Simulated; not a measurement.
ThB6:

```
Th B
1.0
     4.09310    0.00000    0.00000
     0.00000    4.09310    0.00000
     0.00000    0.00000    4.09310
Th B
1 6
Direct
  0.00000 0.00000 0.00000
  0.50000 0.50000 0.80300
  0.50000 0.50000 0.19700
  0.50000 0.80300 0.50000
  0.80300 0.50000 0.50000
  0.50000 0.19700 0.50000
  0.19700 0.50000 0.50000
```

- Program: an electronic-structure code
- Task: single point
- Functional: PBE
- Potentials or basis: built-in PAW
- Cutoff: 420 eV (not typed: the program's choice for these potentials)
- k mesh: 7 × 7 × 7
- Occupations: fermi-dirac, width 0.05 eV
- Spin: no spin polarisation

On this cell: pressure 2.4 GPa; largest force 0.134 eV/Å; band gap on the k mesh none (metal or under the smearing width).

The same run follows on a disturbed copy (atoms moved at random, drawn with an rms of 0.05 Å):

```
Th B
1.0
     4.09310    0.00000    0.00000
     0.00000    4.09310    0.00000
     0.00000    0.00000    4.09310
Th B
1 6
Direct
  0.00827 0.99927 0.00885
  0.49835 0.49970 0.81091
  0.49761 0.50215 0.19151
  0.49711 0.80749 0.49113
  0.80316 0.50216 0.48956
  0.49281 0.17416 0.50383
  0.19463 0.50436 0.51052
```

Task: What changes?

Result: The energy (extrapolated to zero smearing) moves by +54.6 meV/atom; pressure 3.0 GPa; largest force 4.843 eV/Å; band gap on the k mesh none (metal or under the smearing width).

Forces in eV/Å, atoms in the order of the input:
```
Th  -0.318  0.044 -0.254
B    0.076 -0.290 -2.298
B    0.089 -0.354  1.959
B    0.157 -3.364  0.395
B   -0.930 -0.355  0.596
B    0.256  4.836  0.025
B    0.670 -0.517 -0.423
```

Stress tensor (GPa, compression positive):
```
 1.40 -0.18  1.93
-0.18  4.97  1.51
 1.93  1.51  2.66
```

Caveats: spin-orbit coupling is left out, which moves the levels of the heavy elements.

Timing: of two timed runs behind this (PBE single point; inputs of 7 atoms), the shorter took 0.89 s of wall time and the longer 9.5 s, on 4 threads of Arm Neoverse V1. Launch command: `dft run input.yaml --threads 4 --pin off --max-ram 10240MiB --backend cpu --events-out ev --progress --plain --runs-dir out`. The hosts were shared with other jobs. The program was a development build.
